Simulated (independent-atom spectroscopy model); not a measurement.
## YCI: photoelectron survey

Material: YCI, density 5.247 g/cm³ (from a cell in the Crystallography Open Database). Peak areas are calculated for a homogeneous solid (computed cross sections, dipole angular factors, TPP-2M paths, tabulated binding energies of the elements, no chemical shifts). The TPP-2M gap parameter is set to 0, which shortens the paths if the solid is an insulator. Listed are full shells bound by more than 14 eV, with kinetic energy above 150 eV and area above 1 % of the strongest (a doublet is listed only if both partners pass the cuts on binding and kinetic energy, and then whole if its stronger partner passes 1 %); Auger lines and the 2s levels of N, O and F are left out, and shallow levels are bands in real solids.

Conditions: photon energy 1253.6 eV, 60° between source and analyser.

Peaks as binding energy (eV) (assignment, relative intensity): 23.1 (Y 4p3/2, 4.7), 24.4 (Y 4p1/2, 2.4), 43.8 (Y 4s, 2.5), 48.9 (I 4d5/2, 19.7), 50.6 (I 4d3/2, 13.6), 123.0 (I 4p, 23.2), 155.8 (Y 3d5/2, 29.1), 157.7 (Y 3d3/2, 20.0), 186.0 (I 4s, 6.4), 284.2 (C 1s, 7.5), 298.8 (Y 3p3/2, 30.3), 310.6 (Y 3p1/2, 15.2), 392.0 (Y 3s, 11.4), 619.3 (I 3d5/2, 100.0), 630.8 (I 3d3/2, 67.8), 875.0 (I 3p3/2, 31.9), 931.0 (I 3p1/2, 13.2), 1072.0 (I 3s, 7.0).

Question: How do the shares of the listed intensity compare with the atomic fractions?

Answer: I: 69.7 % of the intensity, 33.3 % of the atoms; Y: 28.5 % of the intensity, 33.3 % of the atoms; C: 1.9 % of the intensity, 33.3 % of the atoms. Subshell cross sections and mean free paths differ from peak to peak.
